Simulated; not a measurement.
A sound run on NiH (Fm-3m), parallel moments (DFT, PBE, PAW with the program's default frozen-core files, scalar-relativistic):

```yaml
crystal:
  lattice:
    - [0.0, -1.8386712457, 1.8386712457]
    - [0.0, 1.8386712457, 1.8386712457]
    - [-3.6773424914, 0.0, 0.0]
  atoms:
    - { symbol: Ni, position: [0.0, 0.0, 0.0], spin: 1.5 }
    - { symbol: Ni, position: [0.5, 0.5, 0.5], spin: 1.5 }
    - { symbol: H, position: [0.0, 0.0, 0.5] }
    - { symbol: H, position: [0.5, 0.5, 0.0] }
magnetization:
  spin_polarized: true
kpoints:
  mp_grid: { grid: [10, 10, 7] }
scf:
  occupations: { method: fermi_dirac, width: 0.05 }
  lower_state_search: "off"
hamiltonian:
  xc: pbe
  pseudopotentials: { kind: paw }
output:
  forces: true
  stress: true
  eigenvalues: true
  populations: true
```

It converged in 17 iterations. The moments died out: the run ends unmagnetised. Pressure 7.95 GPa.

The input is then changed, output keys apart:

```diff
-    - { symbol: Ni, position: [0.0, 0.0, 0.0], spin: 1.5 }
-    - { symbol: Ni, position: [0.5, 0.5, 0.5], spin: 1.5 }
+    - { symbol: Ni, position: [0.0, 0.0, 0.0], spin: 1.5, spin_axis: [0, 0, 1] }
+    - { symbol: Ni, position: [0.5, 0.5, 0.5], spin: 1.5, spin_axis: [0, 0, 1] }
-  spin_polarized: true
+  noncollinear: true
+  spin_orbit: true
-  pseudopotentials: { kind: paw }
+  pseudopotentials: { kind: paw_fr }
```

Problem. What does the program do with it?

Solution. The calculation finished and met its thresholds. Free energy -11711.9171 eV against -11711.2974 eV (not comparable, since the functional, the files or the filling changed), cell moment 0.00 μB, pressure 8.01 GPa.
```
Warning: output.stress: scf.convergence.dr2_threshold = 1e-7 eV (the SCF's general default) is looser than the 4e-10 eV advised for a printed stress (1e-10 eV for each atom of the cell: 4). What an SCF threshold leaves in a stress goes as its square root, and in the free energy as the threshold itself, and one threshold admits the most on a small cell: of the crystals measured, under no hybrid fun …
Engine: dft
Pseudopotentials: kind: paw_fr
Pseudopotential: Ni, paw_fr, valence charge 18, recommended cutoff 420 eV (normal), Ni.paw#standard-fr
Pseudopotential: H, paw_fr, valence charge 1, recommended cutoff 420 eV (normal), H.paw#standard-fr
Functional definition: PBE
  parameter kappa = 0.804
  parameter beta = 0.06672455060314922
  exchange = pbe_x(kappa = kappa, mu = beta*pi^2/3)
  correlation = pbe_c(beta = beta)
Crystal: 4 atoms, lattice volume = 24.864 Å³
Basis set: ecut = 420 eV, 489 PW (Γ), exchange–correlation on 36×36×50 points (8 copies of the dense FFT grid, shifted against one another)
Bands: 46, of which v1, the nominal top of the filled ones, is band 38 counted from 1 (37 counted from 0)
Symmetry: 8 space group operations + 8 with time reversal
Magnetic group: BNS 139.537 (UNI 1197), of the structure as read, at distance tolerance 2.9e-5 Å
k-points: 124 of 700 (time reversal used)
[...]
        8.240376       0.000000       0.000000
       -0.000000       7.895966       0.000000
        0.000000       0.000000       7.895966
  P = ⅓ Tr σ = 8.0108 GPa (80.108 kbar)
--- Band table (eV; the first three rows and the last of 124) ---
  k-point 0: bands = ["-85.6531", "-85.6531", "-85.6273", "-85.6273", "-47.5613", "-47.5613", "-47.4865", "-47.4865", "-45.4002", "-45.4002", "-45.3481", "-45.3481", "-45.2914", "-45.2914", "-45.2872", "-45.2872", "4.8443", "4.8443", "9.6011", "9.6011", "13.6734", "13.6734", "15.2918", "15.2918", "15.2950", "15.2950", "15.4377", "15.4377", "16.2330", "16.2330", "16.2375", "16.2375", "16.8585", "16 …
  k-point 1: bands = ["-85.6518", "-85.6518", "-85.6286", "-85.6286", "-47.5577", "-47.5577", "-47.4902", "-47.4902", "-45.3948", "-45.3948", "-45.3453", "-45.3453", "-45.2942", "-45.2942", "-45.2930", "-45.2930", "5.0692", "5.0693", "9.4475", "9.4475", "13.7498", "13.7498", "15.2298", "15.2298", "15.3552", "15.3552", "15.4747", "15.4747", "16.1394", "16.1394", "16.2635", "16.2635", "16.7553", "16 …
  k-point 2: bands = ["-85.6482", "-85.6482", "-85.6322", "-85.6322", "-47.5474", "-47.5474", "-47.5007", "-47.5007", "-45.3797", "-45.3797", "-45.3374", "-45.3374", "-45.3092", "-45.3092", "-45.3020", "-45.3020", "5.7210", "5.7210", "8.8850", "8.8850", "13.9671", "13.9671", "14.9988", "14.9988", "15.5205", "15.5205", "15.6467", "15.6467", "15.6489", "15.6489", "15.8817", "15.8817", "16.3505", "16 …
  k-point 123: bands = ["-85.6273", "-85.6273", "-85.6273", "-85.6273", "-47.5614", "-47.5614", "-47.5614", "-47.5614", "-45.3916", "-45.3916", "-45.3916", "-45.3916", "-45.3580", "-45.3580", "-45.3580", "-45.3580", "10.3672", "10.3672", "10.3672", "10.3672", "14.2618", "14.2618", "14.2618", "14.2618", "14.7658", "14.7658", "14.7658", "14.7658", "16.0503", "16.0503", "16.0503", "16.0503", "17.1719 …
--- Löwdin populations: 4 sites ---
  site symbol       q [e]
     0     Ni     17.6077
     1     Ni     17.6077
     2      H      1.1975
     3      H      1.1975
  spilling = 0.010254 (of n_electrons = 38.000000)
```

Time and hardware: of two timed runs behind this (inputs of 4 atoms), the shorter took 7.6 s of wall time and the longer 65 s, on 2 threads of Arm Neoverse V1. Launch command: `dft run input.yaml --threads 2 --pin off --max-ram 6144MiB --backend cpu --events-out ev --progress --plain --runs-dir out`. The hosts were shared with other jobs. The program was a development build.
